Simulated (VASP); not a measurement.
# Band structure: which k mesh is enough?

VASP 6.6.1, band structure. Wanted: band energies at the path's corners within 0.02 eV.

For each material the setting was tightened step by step while the others stayed fixed. A value counts as enough if it and every tighter one keep the quantity within half of the tolerance of the tightest run.

| Material | Functional | k mesh (largest spacing, 1/Å) |
|---|---|---|
| Sn (Im-3m) | PBEsol | 19 × 19 × 19 (0.12) |
| Nb (Fm-3m) | revPBE | 21 × 21 × 21 (0.12) |
| Hf (Im-3m) | PBEsol | 17 × 17 × 17 (0.14) |
| Ir (Fm-3m) | r2SCAN | 19 × 19 × 19 (0.15) |
| Pb (P6_3/mmc) | PBEsol | 10 × 10 × 6 (0.21) |
| Ca (Fm-3m) | PBEsol | 9 × 9 × 9 (0.22) |
| FeO (Fm-3m) | PBE+U | 10 × 10 × 10 (0.25) |
| Zr (P6_3/mmc) | PBEsol | 9 × 9 × 5 (0.25) |

The spacing is the largest over the three reciprocal axes, with the factor 2π.

Run times: 8 timed runs behind this took 3.7 to 35 min of wall time each (median 18 min), on 1 to 4 MPI ranks of various AMD EPYC and Intel Xeon processors. The hosts were shared, so the times are rough.
